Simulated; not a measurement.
## How TiPd stores the work of compression

These are results of DFT PBEsol, scalar-relativistic, plane waves, PAW, not measurements. (420 eV cutoff, 14×14×14 k-mesh, Gaussian smearing of 0.10 eV, no spin polarisation)

Reference structure (relaxed):

```xyz
2
Lattice="3.1319 0.0000 0.0000 0.0000 3.1319 0.0000 0.0000 0.0000 3.1319" Properties=species:S:1:pos:R:3 pbc="T T T"
Ti    1.5659    1.5659    1.5659
Pd    0.0000    0.0000    0.0000
```

Cell and atoms were relaxed at each target pressure within the start's symmetry (Pm-3m), at zero temperature; other phases can be more stable under pressure. H = E + PV with P the target; E is the free energy at the smearing used, whose derivative the pressure is, per atom and counted from zero pressure.

| P (GPa) | V (Å³/atom) | E − E0 (meV) | H − H0 (meV) |
| --- | --- | --- | --- |
| 0 | 15.360 | 0.0 | 0.0 |
| 2 | 15.187 | 1.1 | 190.7 |
| 5 | 14.948 | 6.2 | 472.7 |
| 10 | 14.578 | 23.3 | 933.2 |
| 20 | 13.967 | 79.8 | 1823.3 |
| 40 | 13.042 | 249.7 | 3505.8 |

Problem. Thermodynamics gives dH/dP = V along a relaxed path. Integrate V over P by the trapezoid rule and compare with the computed enthalpies.

Solution. With 1 eV/Å³ = 160.22 GPa, each step adds the mean volume times ΔP / 160.22:
```csv
P (GPa),∫V dP (meV),H − H0 (meV),difference (meV)
2,190.7,190.7,0.0
5,472.8,472.7,0.1
10,933.5,933.2,0.3
20,1824.3,1823.3,1.0
40,3510.1,3505.8,4.3
```

V(P) curves upward, so the trapezoid rule runs high; integrating a smooth curve through the same points (P as a polynomial of degree 4 in ln V) puts that excess at about 3.8 meV at 40 GPa, against the 4.3 meV found.

Problem. At 40 GPa, how much of the enthalpy change is stored energy and how much is the PV term?

Solution. E rises by 250 meV/atom and PV is 40 × 13.042 / 160.22 = 3256 meV/atom, so PV makes 93 % of ΔH. So between rival structures at high pressure a small difference in volume can outweigh the difference in energy: 1 % of this volume is worth 32.6 meV/atom at this pressure.

Problem. What bulk modulus do the lowest pressures give?

Solution. From the pressures that the runs reached, -2.01 GPa (15.549 Å³) and 1.98 GPa (15.187 Å³), B = −ΔP/Δln V = 3.99 / 0.0235 = 170 GPa, a mean over that range.

Run times: 7 of the runs behind this (inputs of 2 atoms) took 13 to 19 s of wall time each (median 16 s), on one thread of Arm Neoverse V1 or Intel Xeon 6975P-C (Granite Rapids). For example: PBEsol cell relaxation, 19 s. Launch command: `dft run input.yaml --threads 1 --pin off --max-ram 2560MiB --backend cpu --events-out ev --progress --plain --runs-dir out`. The hosts were shared, and the program was a development build.
